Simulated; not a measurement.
A plane-wave DFT run (scalar-relativistic PAW potentials unless the input names others): input and command.

```yaml
crystal:
  lattice:
    - [0.0, 2.1939330146, 2.1939330146]
    - [2.1939330146, 0.0, 2.1939330146]
    - [2.1939330146, 2.1939330146, 0.0]
  atoms:
    - { symbol: Hf, position: [0.0, 0.0, 0.0] }
basis:
  ecutwfc: "80 eV"
kpoints:
  mp_grid: { grid: [16, 16, 16] }
hamiltonian:
  xc: r2scan
scf:
  occupations: { method: gaussian, width: 0.1 }
  max_iter: 60
output:
  forces: true
  eigenvalues: true
  stress: true
```

```bash
dft run input.yaml --threads 1 --pin off --max-ram 2560MiB --backend cpu --events-out ev --progress --plain --runs-dir out
```

Abridged log:
```
Pseudopotentials: kind: paw
Pseudopotential: Hf, paw, valence charge 26, recommended cutoff 500 eV (meta_gga)
Functional definition: r2SCAN
Crystal: 1 atom, lattice volume = 21.120 Å³
Basis set: ecut = 80 eV, 27 PW (Γ), exchange–correlation on 40×40×40 points (64 copies of the dense FFT grid, shifted against one another)
Bands: 17, of which v1, the nominal top of the filled ones, is band 13 counted from 1 (12 counted from 0)
Symmetry: 48 space group operations
Space group: Fm-3m (ITA 225), of the structure as read, at distance tolerance 2.8e-5 Å
k-points: 145 of 4096
Initial density: superposition of atomic densities (neutral atoms: chi_scale 0, normalization atom), corrected by the library's trained network
Initial wavefunctions: pseudopotential atomic-orbital guess
Functional: x = r2scan, c = r2scan; τ floored in thin density (d = 2e-4 eV/Å³)
SCF iter   1: F=—  HF=-15417.964790 eV  |F-HF|=—  |Δ(HF+E_count)|=         —  Δρ=1.97e0  dr2=6.67e2  dr2_τ=1.37e1  ethr=1.77e-3  ⟨swp⟩=1.0  Hψ=4978  notcnv=0
SCF iter   2: F=—  HF=-14971.432682 eV  |F-HF|=—  |Δ(HF+E_count)|=    4.47e2  Δρ=9.45e-1  dr2=1.61e2  dr2_τ=4.62e0  ethr=1.77e-3  ⟨swp⟩=3.0  Hψ=7179  notcnv=0  defer=19
SCF iter   3: F=—  HF=-14838.651799 eV  |F-HF|=—  |Δ(HF+E_count)|=    1.33e2  Δρ=3.23e-1  dr2=1.87e1  dr2_τ=2.26e-2  ethr=1.77e-3  ⟨swp⟩=3.3  Hψ=6900  notcnv=0  defer=19
SCF iter   4: F=—  HF=-14822.454703 eV  |F-HF|=—  |Δ(HF+E_count)|=    1.62e1  Δρ=2.18e-2  dr2=5.59e-2  dr2_τ=2.74e-3  ethr=1.77e-3  ⟨swp⟩=2.6  Hψ=6122  notcnv=0  defer=25
SCF iter   5: F=—  HF=-14822.371788 eV  |F-HF|=—  |Δ(HF+E_count)|=   8.29e-2  Δρ=9.55e-3  dr2=1.69e-2  dr2_τ=7.50e-5  ethr=2.15e-4  ⟨swp⟩=1.0  Hψ=3631  notcnv=0  defer=22
SCF iter   6: F=—  HF=-14822.348882 eV  |F-HF|=—  |Δ(HF+E_count)|=   2.29e-2  Δρ=2.73e-3  dr2=1.61e-3  dr2_τ=4.98e-6  ethr=6.49e-5  ⟨swp⟩=1.5  Hψ=3199  notcnv=0  defer=22
SCF iter   7: F=—  HF=-14822.346614 eV  |F-HF|=—  |Δ(HF+E_count)|=   2.27e-3  Δρ=2.30e-4  dr2=9.53e-6  dr2_τ=8.49e-9  ethr=6.21e-6  ⟨swp⟩=2.0  Hψ=2766  notcnv=0  defer=22
SCF iter   8: F=—  HF=-14822.346605 eV  |F-HF|=—  |Δ(HF+E_count)|=   8.90e-6  Δρ=3.21e-5  dr2=1.78e-7  dr2_τ=2.59e-10  ethr=3.67e-8  ⟨swp⟩=2.0  Hψ=2805  notcnv=0  defer=22
SCF iter   9: F=-14822.346605 eV  HF=-14822.346605 eV  |F-HF|=3.82e-11  |Δ(HF+E_count)|=   2.98e-7  Δρ=4.34e-7  dr2=2.85e-11  dr2_τ=4.93e-12  ethr=3.85e-10  ⟨swp⟩=4.0  Hψ=8044  notcnv=0
SCF 1 converged in 9 iterations: F = -14822.346605 eV  dr2 = 2.85e-11
SCF converged after 9 iterations
Free energy (F): -14822.346605 eV
Harris-Foulkes:  -14822.346605 eV  (|F-HF|=3.82e-11)
Internal energy: -14822.342649 eV  (E = F + TS)
E sigma→0 (E₀):  -14822.344627 eV
Entropy (-TS):   -0.003957 eV (-3.957 meV/atom)
Fermi energy:    20.287688 eV
--- Forces (eV/Å), atoms counted from 1 ---
  atom   1  Hf     0.00000000     0.00000000     0.00000000
--- Stress (GPa, compression-positive) ---
       21.008310       0.000000       0.000000
        0.000000      21.008310       0.000000
        0.000000       0.000000      21.008310
  P = ⅓ Tr σ = 21.0083 GPa (210.083 kbar)
```

What should be changed?

The fault is a cutoff far too low (basis.ecutwfc: 500 → "80 eV", the first being the value of the sound run). Setting it back cures it. The log, from which this was withheld above, says: «Warning: basis.ecutwfc = 80 eV is below the records' recommended 500 eV, and the density's cutoff is lower with it unless basis.ecutrho_ratio is high enough to keep the records' density cutoff: compare with a run at a higher cutoff» The run converged all the same, with an energy at zero smearing 910.6 eV/atom above the reference's, pressure 21.01 GPa, largest force 0.000 eV/Å, no gap on the mesh, so convergence alone doesn't show that an input is right. A reference run from the same start on usual settings converged with pressure 6.86 GPa, largest force 0.000 eV/Å, no gap on the mesh.

The run took 1.1 s on 1 thread of Intel(R) Xeon(R) Platinum 8488C (Sapphire Rapids), with other jobs on the host, peak memory 0.32 GiB.